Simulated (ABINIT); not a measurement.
MoSe2:

```
CELL_PARAMETERS angstrom
1.66007 0.95844 6.85979
-1.66007 0.95844 6.85979
0.00000 -1.91688 6.85979
ATOMIC_POSITIONS crystal
Mo 0.66676 0.66676 0.66676
Se 0.25306 0.25306 0.25306
Se 0.41384 0.41384 0.41384
```

Measurements of this composition are mostly on another form, of space group No. 194.

Base run:

- Program: ABINIT 10.8.3 (patched build)
- Functional: PBE
- Potentials or basis: JTH PAW PBE v2.0
- Cutoff: 408 eV
- k mesh: 9 × 9 × 9
- Occupations: fermi-dirac, width 0.05 eV
- Spin: no spin polarisation

Its results: band gap on the k mesh 1.18 eV, indirect (least direct gap 1.43 eV); pressure 1.5 GPa; largest force 0.248 eV/Å.

Question: The run is repeated on the same cell with these changes: functional from PBE to LDA; potentials or basis from JTH PAW PBE v2.0 to JTH PAW LDA v2.0. What comes out?

Answer: Band gap on the k mesh 1.14 eV, indirect (least direct gap 1.43 eV); pressure -5.0 GPa; largest force 0.311 eV/Å.

Caveats: an odd mesh through Γ misses points on the zone boundary, where band edges often lie (some runs).

Wall-clock times with 3 atoms in the input: PBE single point, 3.4 min; LDA band structure, 3.6 min. They ran on one thread of Arm Neoverse V1. Launch command: `abinit run.abi > log 2>&1`. The times give a sense of scale, and aren't a controlled comparison. The hosts were shared, so the times are rough.
